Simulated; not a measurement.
Predict the output of the script below (Python API).

`rbh.extxyz`
```text
2
Lattice="0.0 3.0185 3.0185 3.0185 0.0 3.0185 3.0185 3.0185 0.0" Properties=species:S:1:pos:R:3 pbc="T T T"
Rb    0.00000000    0.00000000    0.00000000
H     3.01850000    3.01850000    3.01850000
```

`elastic.py`:
```python
# -*- coding: utf-8 -*-
"""Elastic constants of RbH."""

import dft as az
import numpy as np

rbh = az.Crystal.from_extxyz("rbh.extxyz")

job = (
    rbh.calculation()
    .functional(az.Functional.PBESOL)
    .occupations("fermi_dirac", width=0.02)
    .scf(tolerance=1e-07)
    .kpoints(7, 7, 7)
)
out = job.elastic("relaxed_ion", amplitude=0.003).run(threads=1, pin="off")
elastic = out.elastic

print("C_ij (GPa), Voigt order xx yy zz yz xz xy")
for row in elastic.c_gpa:
    print(" ".join(f"{value:8.1f}" for value in row))
print("smallest eigenvalue of C:", round(elastic.stability.min_eigenvalue_gpa, 1), "GPa; stable:", elastic.stability.stable)
# averaged moduli need a positive definite tensor
if elastic.stability.min_eigenvalue_gpa > 0:
    m = elastic.moduli
    print(f"K = {m.k_hill_gpa:.1f}, G = {m.g_hill_gpa:.1f}, E = {m.youngs_gpa:.1f} GPa, Poisson ratio {m.poisson:.3f}, K/G = {m.k_hill_gpa / m.g_hill_gpa:.2f}")
```

```console
$ python elastic.py
DeckWarning: basis.ecutwfc = 420 eV, auto-derived from the records' recommended cutoffs: set by Rb (normal level)
DeckWarning: elastic: scf.convergence.dr2_threshold = 1e-7 eV (typed) is looser than the 2.25e-10 eV advised at elastic.amplitude = 3e-3. Elastic constants divide stress differences by the amplitude, so a small SCF error in a stress becomes a large one in a constant, unseen in the output: at amplitude 2e-3 the clamped-ion constants of small cells erred by tens of per cent at 1e-7 eV and about one at 1e-10. Remove the key (the batch's default is 1e-13 eV) or set it to 2.25e-10 eV or tighter; if [...]
C_ij (GPa), Voigt order xx yy zz yz xz xy
    22.0      3.9      3.9     -0.0      0.0     -0.0
     3.9     22.0      3.9      0.0      0.0     -0.0
     3.9      3.9     22.0     -0.0     -0.0      0.0
     0.0     -0.0     -0.0      7.8     -0.0     -0.0
    -0.0     -0.0      0.0      0.0      7.8     -0.0
    -0.0      0.0     -0.0      0.0     -0.0      7.8
smallest eigenvalue of C: 7.8 GPa; stable: True
K = 10.0, G = 8.3, E = 19.4 GPa, Poisson ratio 0.175, K/G = 1.21
```
(Warnings from the package without file and line, shortened.)

Notes:
- A positive definite tensor excludes instabilities under uniform strain alone; phonons elsewhere in the zone can still be imaginary.
- The starting cell is as deposited in a crystallographic database; the results hold for this polymorph, which needn't be the stable one.
- The constants belong to the cell that was strained; where it wasn't relaxed first it may be under stress.
- Wall time of the script: 11 s on 1 thread of Arm Neoverse V1, with other jobs on the host, peak memory 0.39 GiB.

(A comment or docstring line of the script was reworded after the run, the code is as it ran; lines on the test bed's own set-up are left out of the output.)
